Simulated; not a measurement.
# ZnGaNO — coordination and 71Ga quadrupole coupling

Cell: a computed structure from the Materials Project (it need not be an observed phase), atoms as given.

Space group P3m1 (No. 156); a = 6.5376, c = 10.5541 Å, γ = 120.00°.

```
site  Wyckoff  site symmetry       x       y       z
 Zn1       1a            3m.  0.0000  0.0000  0.9965
 Zn2       3d            .m.  0.1607  0.3214  0.7376
 Zn4       3d            .m.  0.0082  0.5041  0.4902
 Zn7       1c            3m.  0.6667  0.3333  0.2551
 Ga9       1c            3m.  0.6667  0.3333  0.7492
Ga10       3d            .m.  0.5024  0.0049  0.0073
Ga12       3d            .m.  0.1727  0.3455  0.2562
Ga13       1a            3m.  0.0000  0.0000  0.4958
 N17       1a            3m.  0.0000  0.0000  0.6820
 N18       3d            .m.  0.1613  0.8387  0.4352
 N20       3d            .m.  0.4963  0.5037  0.1865
 N22       1c            3m.  0.6667  0.3333  0.9375
 O25       3d            .m.  0.5067  0.4933  0.6982
 O26       3d            .m.  0.1742  0.8258  0.9439
 O27       1c            3m.  0.6667  0.3333  0.4464
 O28       1a            3m.  0.0000  0.0000  0.1883
```

One atom of each set is listed.

The numbers come from a DFT calculation (PBE, plane waves and PAW, scalar-relativistic, 420 eV cutoff, Γ-centred 6×6×3 k-points, Fermi–Dirac smearing 0.05 eV).

Q(71Ga) = 107.0 mb.

(1) Rank these Ga sites by |C_Q|, smallest first.
A. Ga12: 3 N at 1.89–1.97 Å, 1 O at 2.08 Å; also 1 O at 3.30 Å
B. Ga10: 2 N at 1.89–2.00 Å, 2 O at 1.98 Å; also 1 O at 3.26 Å
C. Ga9: 3 O at 1.89 Å, 1 N at 1.99 Å
D. Ga13: 4 N at 1.94–1.97 Å; also 1 O at 3.25 Å

## Answers

(1) C (2.27 MHz, η = 0.00), D (5.16 MHz, η = 0.00), B (23.3 MHz, η = 0.66), A (31.2 MHz, η = 0.70).

An axis of threefold or higher order runs through Ga9 and Ga13, so V_zz lies along it and η is zero. At Ga12 V_zz points along its one bond to O (within 1°).

With no gap above 0.1 eV, as in a metal, the gradients converge slowly in k; expect changes of a tenth or more on a denser mesh. Semilocal functionals make gaps too small and can close them, so the real compound need not be a metal.

Time and hardware: the run behind this (32 atoms in its input) took 1.8 min on one thread of Intel Xeon 6975P-C (Granite Rapids). The command was `dft run input.yaml --threads 1 --pin off --max-ram 2560MiB --backend cpu --events-out ev --progress --plain --runs-dir out`. The host was shared with other jobs. The program was a development build.
